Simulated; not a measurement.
# RbMnO4, one structure, two calculations

Cell: a computed structure from the Materials Project (it need not be an observed phase), taken as it stands.

Space group Pnma (No. 62); a = 9.4982, b = 5.6437, c = 7.5893 Å.

| site | Wyckoff | site symmetry | x | y | z |
| --- | --- | --- | --- | --- | --- |
| Rb | 4c | .m. | 0.8151 | 0.2500 | 0.8446 |
| Mn | 4c | .m. | 0.9414 | 0.2500 | 0.3007 |
| O9 | 8d | 1 | 0.0814 | 0.5185 | 0.8190 |
| O17 | 4c | .m. | 0.3281 | 0.2500 | 0.0429 |
| O21 | 4c | .m. | 0.5984 | 0.2500 | 0.1224 |

One atom of each set is listed.

First run. The numbers come from a DFT calculation (PBE, plane waves and PAW, scalar-relativistic, 420 eV cutoff, Γ-centred 3×4×3 k-points, Fermi–Dirac smearing 0.02 eV).

| site | V_zz (10²¹ V/m²) | η |
| --- | --- | --- |
| Rb | 2.44 | 0.90 |
| Mn | -0.56 | 0.37 |
| O9 | 4.70 | 0.15 |
| O17 | 4.33 | 0.14 |
| O21 | 4.24 | 0.10 |

Second run. The same atoms and settings, except that the functional is r2SCAN and the cutoff is 500 eV.

**Question.** What does the second run give?

**Answer.** 

```
site   V_zz     η  change of V_zz
  Rb   2.63  0.87           +0.19
  Mn  -0.58  0.30           -0.02
  O9   5.32  0.15           +0.62
 O17   4.93  0.13           +0.60
 O21   4.82  0.09           +0.58
```

The largest change of V_zz is on O9, from 4.70 to 5.32. In per cent, |V_zz| changes by +8 on Rb, +5 on Mn, +13 to +14 on O (all sites that start above 0.5).

Without spin–orbit coupling (the program notes it for Rb) the gradients can shift by some per cent, and by up to a factor of two, as the program warns.
For the first run: The largest force is 0.3 eV/Å, so the atoms aren't at the calculated equilibrium and relaxing them would move these values.
For the second run: The largest force is 0.5 eV/Å, so the atoms aren't at the calculated equilibrium and relaxing them would move these values.

Cost: of two timed runs behind this (inputs of 24 atoms), the shorter took 54 s of wall time and the longer 1.9 min, on one thread of Intel Xeon Platinum 8375C (Ice Lake). Launch command: `dft run input.yaml --threads 1 --pin off --max-ram 2560MiB --backend cpu --events-out ev --progress --plain --runs-dir out`. The hosts were shared, so the times are rough. The program was a development build.
